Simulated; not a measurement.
Input and command of a plane-wave DFT calculation:

```yaml
crystal:
  lattice:
    - [0.0, 0.0, -7.652261863]
    - [7.652261863, 0.0, -3.8261309315]
    - [0.0, -7.652261863, -3.8261309315]
  atoms:
    - { symbol: W, position: [0.5, 0.0, 0.0] }
    - { symbol: W, position: [1.0, 0.0, 0.0] }
    - { symbol: W, position: [0.25, 0.0, 0.5] }
    - { symbol: W, position: [0.75, 0.0, 0.5] }
    - { symbol: W, position: [0.25, 0.5, 0.0] }
    - { symbol: W, position: [0.75, 0.5, 0.0] }
    - { symbol: W, position: [0.5, 0.5, 0.5] }
    - { symbol: W, position: [0.0, 0.5, 0.5] }
    - { symbol: O, position: [0.25, 0.5, 0.5] }
    - { symbol: O, position: [0.75, 0.5, 0.5] }
    - { symbol: O, position: [0.0, 0.5, 1.0] }
    - { symbol: O, position: [0.5, 0.5, 1.0] }
    - { symbol: O, position: [0.0, 0.0, 0.5] }
    - { symbol: O, position: [0.5, 0.0, 0.5] }
    - { symbol: O, position: [0.25, 0.0, 1.0] }
    - { symbol: O, position: [0.75, 0.0, 1.0] }
    - { symbol: O, position: [0.625, 0.5, 0.25] }
    - { symbol: O, position: [0.125, 0.5, 0.25] }
    - { symbol: O, position: [0.375, 0.5, 0.75] }
    - { symbol: O, position: [0.875, 0.5, 0.75] }
    - { symbol: O, position: [0.375, 0.0, 0.25] }
    - { symbol: O, position: [0.875, 0.0, 0.25] }
    - { symbol: O, position: [0.625, 0.0, 0.75] }
    - { symbol: O, position: [0.125, 0.0, 0.75] }
    - { symbol: O, position: [0.375, 0.25, 0.0] }
    - { symbol: O, position: [0.875, 0.25, 0.0] }
    - { symbol: O, position: [0.125, 0.25, 0.5] }
    - { symbol: O, position: [0.625, 0.25, 0.5] }
    - { symbol: O, position: [0.125, 0.75, 0.0] }
    - { symbol: O, position: [0.625, 0.75, 0.0] }
    - { symbol: O, position: [0.375, 0.75, 0.5] }
    - { symbol: O, position: [0.875, 0.75, 0.5] }
basis:
  ecutwfc: 420
  xc_grid: 2
kpoints:
  mp_grid: { grid: [1, 1, 1], shift: [0.0, 0.0, 0.0] }
hamiltonian:
  xc: pbe
scf:
  occupations: { method: gaussian, width: 0.01 }
output:
  forces: true
  stress: true
  eigenvalues: true
```

```bash
dft run input.yaml --threads 4 --pin off --max-ram 8192MiB --backend cpu --events-out ev --progress --plain --runs-dir out
```

Processor: Arm Neoverse N1, 4 threads, on a host shared with other jobs.

Q: Estimate time, memory and problem size.

A: About 3.3 s on 4 threads of Arm Neoverse N1 (shared host), peak memory 0.61 GiB. It solves 160 bands at 1 k points (the mesh reduced by the symmetry that the task leaves, which can be less than the crystal's) with about 8777 plane waves, in 9 SCF iterations.
